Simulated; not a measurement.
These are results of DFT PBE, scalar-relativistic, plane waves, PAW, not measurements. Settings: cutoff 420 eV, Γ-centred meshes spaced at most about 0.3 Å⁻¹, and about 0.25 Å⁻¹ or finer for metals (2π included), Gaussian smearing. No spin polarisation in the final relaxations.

Temperature and zero-point effects are left out. Lower structures may exist.

Task: Which of these relaxed structures of SiRu₂ is the lowest in energy?
A.

```xyz
3
Lattice="2.8294 0.0000 0.0000 -1.4147 2.4503 0.0000 0.0000 0.0000 6.1074" Properties=species:S:1:pos:R:3 pbc="T T T"
Si    1.4147    0.8168    3.0537
Ru    0.0000    1.6335    1.2781
Ru    0.0000    1.6335    4.8293
```

B.

```xyz
3
Lattice="0.0000 2.8699 2.8699 2.8699 0.0000 2.8699 2.8699 2.8699 0.0000" Properties=species:S:1:pos:R:3 pbc="T T T"
Si    0.0000    0.0000    0.0000
Ru    4.3049    4.3049    4.3049
Ru    2.8699    2.8699    2.8699
```

C.

```xyz
12
Lattice="5.3038 0.0000 0.0000 0.0000 4.0301 0.0000 0.0000 0.0000 7.4425" Properties=species:S:1:pos:R:3 pbc="T T T"
Si    1.5869    1.0075    6.7113
Si    3.7169    3.0226    0.7311
Si    4.2388    1.0075    4.4524
Si    1.0650    3.0226    2.9901
Ru    2.7261    3.0226    5.8641
Ru    2.5777    1.0075    1.5784
Ru    0.0742    3.0226    5.2996
Ru    5.2296    1.0075    2.1429
Ru    4.4200    1.0075    6.9576
Ru    0.8838    3.0226    0.4849
Ru    1.7681    1.0075    4.2061
Ru    3.5356    3.0226    3.2364
```

Result: C. It has space group Pnma (No. 62); the next, A, with space group P-6m2 (No. 187), lies 0.37 eV/atom higher. Counting Si atoms around Ru (those within 1.25 times the shortest such distance or 1.15 times the sum of covalent radii; a plus sign parts nearer from farther groups; a slash parts the counts of unlike sites), the lowest has Ru 3+2/4+1 and the next has Ru 3.

The Pnma cell at 13.3 Å³/atom was relaxed from a Materials Project cell. With atoms moved at random, F-43m came back. Other cells relaxed within their symmetry can be saddle points. Some types were kept out of the candidates beforehand, so the set may lack a known form.

Run times: 3 of the runs behind this (PBE cell relaxation; inputs of 3 to 12 atoms) took 45 s to 8.3 min of wall time each, on one thread of Intel Xeon Platinum 8488C (Sapphire Rapids). Launch command: `dft run input.yaml --threads 1 --pin off --max-ram 2560MiB --backend cpu --events-out ev --progress --plain --runs-dir out`. The hosts were shared, and the program was a development build.
